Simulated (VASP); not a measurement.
# HfSiO4 (I4_1/amd) in VASP: single point with HSE06

Aim: the single point of HfSiO4 with HSE06.

All numbers are computed with VASP 6.6.1; they aren't measurements. Logs are shortened: lines on timing, memory, paths and dates and some standing lists are left out, and cuts for length are marked.

**1. The structure**

It takes space group I4_1/amd (No. 141, tetragonal). The conventional cell has a = 6.559 Å, b = 6.559 Å, c = 5.959 Å, α = 90.00°, β = 90.00°, γ = 90.00°. Hf (site symmetry -4m2) has 8 O at 2.10 to 2.25 Å as nearest neighbours. Si (site symmetry -4m2) has 4 O at 1.63 Å as nearest neighbours. Around O (site symmetry m) lie 1 Si at 1.63 Å.

The cell is a database's computed one.

**2. Single point, HSE06**

POSCAR

```
HfSiO4
1.0
   -3.2794400000      3.2794400000      2.9794000000
    3.2794400000     -3.2794400000      2.9794000000
    3.2794400000      3.2794400000     -2.9794000000
Hf Si O
2 2 8
Direct
    0.0000000000      0.0000000000      0.0000000000
    0.7500000000      0.2500000000      0.5000000000
    0.2500000000      0.7500000000      0.5000000000
    0.5000000000      0.5000000000      0.0000000000
    0.1321300000      0.3174500000      0.8146800000
    0.0674500000      0.7527700000      0.6853200000
    0.0674500000      0.3821300000      0.3146800000
    0.5027700000      0.3174500000      0.1853200000
    0.6825500000      0.4972300000      0.8146800000
    0.6178700000      0.9325500000      0.6853200000
    0.2472300000      0.9325500000      0.3146800000
    0.6825500000      0.8678700000      0.1853200000
```

INCAR.step1

```
PREC     = Accurate       # precision mode
ENCUT    = 520            # plane-wave cutoff, eV
EDIFF    = 1E-5           # SCF threshold, eV
ISMEAR   = 0              # smearing method
SIGMA    = 0.02           # smearing width, eV
LREAL    = F              # projectors in reciprocal space
LASPH    = T              # aspherical terms in the spheres
NELM     = 80             # most SCF steps
ALGO     = Normal         # electronic algorithm
ISIF     = 2              # what is computed and relaxed
LWAVE    = T              # write WAVECAR
LCHARG   = F              # write CHGCAR
GGA      = PE             # functional
```

INCAR.step2

```
PREC     = Accurate       # precision mode
ENCUT    = 520            # plane-wave cutoff, eV
EDIFF    = 1E-6           # SCF threshold, eV
ISMEAR   = 0              # smearing method
SIGMA    = 0.02           # smearing width, eV
LREAL    = F              # projectors in reciprocal space
LASPH    = T              # aspherical terms in the spheres
NELM     = 80             # most SCF steps
ALGO     = Normal         # electronic algorithm
ISIF     = 2              # what is computed and relaxed
LWAVE    = F              # write WAVECAR
LCHARG   = F              # write CHGCAR
GGA      = PE             # functional
LHFCALC  = T              # exact exchange
HFSCREEN = 0.2            # screening, 1/A
PRECFOCK = Fast         
ISTART   = 1
```

KPOINTS

```
Automatic mesh
0
Gamma
  4 4 4
```

Potentials or basis: VASP PAW PBE potentials, release 64 (Hf_pv, Si, O).

Run with:

```sh
$ cat potpaw_PBE.64/Hf_pv/POTCAR potpaw_PBE.64/Si/POTCAR potpaw_PBE.64/O/POTCAR > POTCAR
$ cp INCAR.step1 INCAR
$ mpirun -np 1 vasp_std > vasp.out
$ cp INCAR.step2 INCAR
$ mpirun -np 1 vasp_std > vasp.out
```

OUTCAR:

```text
PREC = Accurate
   ENCUT = 520
   EDIFF = 1E-6
   ISMEAR = 0
   LREAL = F
   LASPH = T
   NELM = 80
   ISIF = 2
   GGA = PE
   LHFCALC = T
   HFSCREEN = 0.2
   PRECFOCK = Fast
   ISTART = 1

 ion  position               nearest neighbor table
   1  0.000  0.000  0.000-   7 2.10  10 2.10   6 2.10  11 2.10   5 2.25  12 2.25   8 2.25   9 2.25
                             4 2.98   4 2.98   2 3.60   2 3.60   2 3.60   2 3.60
   2  0.750  0.250  0.500-   5 2.10  12 2.10   9 2.10   8 2.10  10 2.25   7 2.25   6 2.25  11 2.25
                             3 2.98   3 2.98   1 3.60   1 3.60   1 3.60   1 3.60
   3  0.250  0.750  0.500-   6 1.63  11 1.63  10 1.63   7 1.63   2 2.98   2 2.98
   4  0.500  0.500  0.000-   8 1.63   9 1.63   5 1.63  12 1.63   1 2.98   1 2.98
   5  0.132  0.317  0.815-   4 1.63   2 2.10   1 2.25
   6  0.067  0.753  0.685-   3 1.63   1 2.10   2 2.25
   7  0.067  0.382  0.315-   3 1.63   1 2.10   2 2.25
   8  0.503  0.317  0.185-   4 1.63   2 2.10   1 2.25
   9  0.683  0.497  0.815-   4 1.63   2 2.10   1 2.25
  10  0.618  0.933  0.685-   3 1.63   1 2.10   2 2.25
  11  0.247  0.933  0.315-   3 1.63   1 2.10   2 2.25
  12  0.683  0.868  0.185-   4 1.63   2 2.10   1 2.25

  LATTYP: Found a body centered tetragonal cell.
 ALAT       =     6.5588800000
 C/A-ratio  =     0.9085087698

  Lattice vectors:

 A1 = (  -3.2794400000,   3.2794400000,   2.9794000000)
 A2 = (   3.2794400000,  -3.2794400000,   2.9794000000)
 A3 = (   3.2794400000,   3.2794400000,  -2.9794000000)

Analysis of symmetry for initial positions (statically):
=====================================================================
 Subroutine PRICEL returns:
 Original cell was already a primitive cell.

 Routine SETGRP: Setting up the symmetry group for a
 body centered tetragonal supercell.

 Subroutine GETGRP returns: Found 16 space group operations
 (whereof  8 operations were pure point group operations)
 out of a pool of 16 trial point group operations.

The static configuration has the point symmetry D_2d.
 The point group associated with its full space group is D_4h.

Analysis of symmetry for dynamics (positions and initial velocities):
=====================================================================
 Subroutine PRICEL returns:
 Original cell was already a primitive cell.
[... 134 lines left out ...]
   IALGO  =     38    algorithm
   IMIX   =      1    mixing-type and parameters
     AMIX     =   0.40;   BMIX     =  1.00
     AMIX_MAG =   1.60;   BMIX_MAG =  1.00
  volume/ion in A,a.u.               =      10.68        72.08
  Fermi-wavevector in a.u.,A,eV,Ry     =   1.375361  2.599055 25.737015  1.891617
  Thomas-Fermi vector in A             =   2.500704
   LORBIT       =      0    0 simple, 1 ext, 2 COOP (PROOUT), +10 PAW based schemes
   GGA     = PE    functional components
   LHFCALC =     T    Hartree Fock is set to
   PRECFOCK=fast      Normal, Fast or Accurate (Low or Medium for compatibility)
   ENCUT4O =  -1.0   cutoff for four orbital integrals eV
   NKREDX  =     1    reduce k-point grid by
   NKREDY  =     1    reduce k-point grid by
   NKREDZ  =     1    reduce k-point grid by
   AEXX    =    0.2500 exact exchange contribution
   HFSCREEN=    0.2000 screening length (either q_TF or 0.3 A-1)
   HFSCREENC=   0.2000 screening length for correlation (either q_TF or 0.3 A-1)
   ENCUTFOCK=  -1.0 apply spherical cutoff to Coloumb kernel
   IVDW    =     0    specifies the selected vdW correction
   LEPSILON=     F    determine dielectric tensor
   LRPA    =     F    only Hartree local field effects (RPA)
 non-spin polarized calculation
 Gauss-broadening in eV      SIGMA  =   0.02
  energy-cutoff  :      520.00
  volume of cell :      128.17
 maximum number of plane-waves:      3468
 NGX is ok and might be reduce to    42
  NGX = 24; NGY = 24; NGZ = 24

 number of electron      76.0000000 magnetization

 Free energy of the ion-electron system (eV)
  ---------------------------------------------------
  ext. energy  EPLUGINS =         0.00000000
  ---------------------------------------------------
  free energy    TOTEN  =      -131.83255479 eV

  energy without entropy =     -131.83255479  energy(sigma->0) =     -131.83255479

 E-fermi :   2.2029     XC(G=0):  -9.1160

 val. band max:        2.0833208253   @ k =   0.0000   0.0000   0.0000
 cond. band min:       9.3731048770   @ k =   0.2500   0.2500   0.2500
 fundamental gap:      7.2897840517
 Fermi energy:         2.2029036770

 k-point     1 :       0.0000    0.0000    0.0000
  band No.  band energies     occupation
      1     -28.5864      2.00000
      2     -28.5864      2.00000
      3     -28.4772      2.00000
      4     -28.4639      2.00000
      5     -28.3611      2.00000
      6     -28.3611      2.00000
[... 613 lines left out ...]
     44      10.7952      0.00000
     45      11.4402      0.00000

------------------------ aborting loop because EDIFF is reached ----------------------------------------

  FORCE on cell =-STRESS in cart. coord.  units (eV):
  Direction    XX          YY          ZZ          XY          YZ          ZX
  --------------------------------------------------------------------------------------
  -------------------------------------------------------------------------------------
  Total       -0.6377827     -0.6377827     -1.4577633      0.0000000     -0.0000000      0.0000000
  in kB       -7.9725107     -7.9725107    -18.2225613      0.0000000     -0.0000000      0.0000000
  external PRESSURE =     -11.3891942 kB  Pullay stress =       0.0000000 kB

 VOLUME and BASIS-vectors are now :
 -----------------------------------------------------------------------------
  energy-cutoff  :      520.00
  volume of cell :      128.17
      direct lattice vectors                 reciprocal lattice vectors
    -3.279440000  3.279440000  2.979400000     0.000000000  0.152465055  0.167819024
     3.279440000 -3.279440000  2.979400000     0.152465055  0.000000000  0.167819024
     3.279440000  3.279440000 -2.979400000     0.152465055  0.152465055  0.000000000

 POSITION                                       TOTAL-FORCE (eV/Angst)
 -----------------------------------------------------------------------------------
      0.00000      0.00000      0.00000         0.000000     -0.000000     -0.000000
      0.00000      3.27944      1.48970         0.000000     -0.000000     -0.000000
      3.27944      0.00000      1.48970         0.000000     -0.000000     -0.000000
      0.00000      0.00000      2.97940         0.000000     -0.000000     -0.000000
      3.27944      2.06395     -1.08778         0.000000      0.366632      0.327991
      4.49493      0.00000      0.40192        -0.366632     -0.000000      0.327991
      2.06395      0.00000      0.40192         0.366632     -0.000000      0.327991
      0.00000      1.21549      1.89162         0.000000     -0.366632      0.327991
      2.06395      3.27944      1.08778         0.366632     -0.000000     -0.327991
      3.27944      1.21549      2.57748         0.000000     -0.366632     -0.327991
      3.27944     -1.21549      2.57748         0.000000      0.366632     -0.327991
      1.21549     -0.00000      4.06718        -0.366632     -0.000000     -0.327991
 -----------------------------------------------------------------------------------
    total drift:                                0.000001     -0.000002      0.000002

  FREE ENERGIE OF THE ION-ELECTRON SYSTEM (eV)
  ---------------------------------------------------
  free  energy   TOTEN  =      -131.8325547883 eV

  energy  without entropy=     -131.8325547883  energy(sigma->0) =     -131.83255479
```

OUTCAR.step1:

```text
PREC = Accurate
   ENCUT = 520
   EDIFF = 1E-5
   ISMEAR = 0
   LREAL = F
[... 877 lines left out ...]
      2.06395      3.27944      1.08778         0.070672      0.000000     -0.147059
      3.27944      1.21549      2.57748         0.000000     -0.070672     -0.147059
      3.27944     -1.21549      2.57748         0.000000      0.070672     -0.147059
      1.21549     -0.00000      4.06718        -0.070672     -0.000000     -0.147059
 -----------------------------------------------------------------------------------
    total drift:                               -0.000000      0.000000     -0.000000

  FREE ENERGIE OF THE ION-ELECTRON SYSTEM (eV)
  ---------------------------------------------------
  free  energy   TOTEN  =      -108.5913791923 eV

  energy  without entropy=     -108.5913791923  energy(sigma->0) =     -108.59137919
```

OSZICAR.step1:

```text
N       E                     dE             d eps       ncg     rms          rms(c)
DAV:   1     0.494570466886E+03    0.49457E+03   -0.43090E+04  1170   0.165E+03
DAV:   2    -0.960431838993E+02   -0.59061E+03   -0.57795E+03  1491   0.396E+02
DAV:   3    -0.124970905414E+03   -0.28928E+02   -0.28847E+02  1380   0.885E+01
DAV:   4    -0.125375447570E+03   -0.40454E+00   -0.40390E+00  1476   0.113E+01
DAV:   5    -0.125381759739E+03   -0.63122E-02   -0.63079E-02  1423   0.128E+00    0.747E+01
DAV:   6    -0.108556765562E+03    0.16825E+02   -0.81956E+01  1415   0.414E+01    0.616E+01
DAV:   7    -0.108608860162E+03   -0.52095E-01   -0.43472E+00  1460   0.939E+00    0.410E+01
DAV:   8    -0.108631406658E+03   -0.22546E-01   -0.61261E-01  1391   0.460E+00    0.943E+00
DAV:   9    -0.108591394226E+03    0.40012E-01   -0.22985E-01  1399   0.240E+00    0.205E+00
DAV:  10    -0.108591281980E+03    0.11225E-03   -0.11264E-02  1455   0.596E-01    0.307E-01
DAV:  11    -0.108591258253E+03    0.23727E-04   -0.95962E-04  1444   0.169E-01    0.131E-01
DAV:  12    -0.108591347119E+03   -0.88866E-04   -0.10649E-04  1455   0.531E-02    0.658E-02
DAV:  13    -0.108591379201E+03   -0.32082E-04   -0.35940E-05  1244   0.332E-02    0.311E-02
DAV:  14    -0.108591379192E+03    0.87839E-08   -0.21385E-06   799   0.830E-03
   1 F= -.10859138E+03 E0= -.10859138E+03  d E =-.254915E-22
```

Run time: 89 min. Hardware: 1 thread of Intel Xeon 6975P-C (Granite Rapids), shared host; peak memory 0.44 GiB.

What came out:

```
Free energy            : -131.8326 eV
Pressure               : -1.1 GPa
Largest force          : 0.492 eV/Å
Band gap on the k mesh : 7.29 eV, indirect (least direct gap 7.72 eV)
```

Forces in eV/Å, atoms in the order of the input:
```
Hf   0.000  0.000  0.000
Hf   0.000  0.000  0.000
Si   0.000  0.000  0.000
Si   0.000  0.000  0.000
O    0.000  0.367  0.328
O   -0.367  0.000  0.328
O    0.367  0.000  0.328
O    0.000 -0.367  0.328
O    0.367  0.000 -0.328
O    0.000 -0.367 -0.328
O    0.000  0.367 -0.328
O   -0.367  0.000 -0.328
```

Caveat: the PAW data sets were made with another functional, which shifts forces and pressure a little; spin-orbit coupling is left out, which moves the levels of the heavy elements.
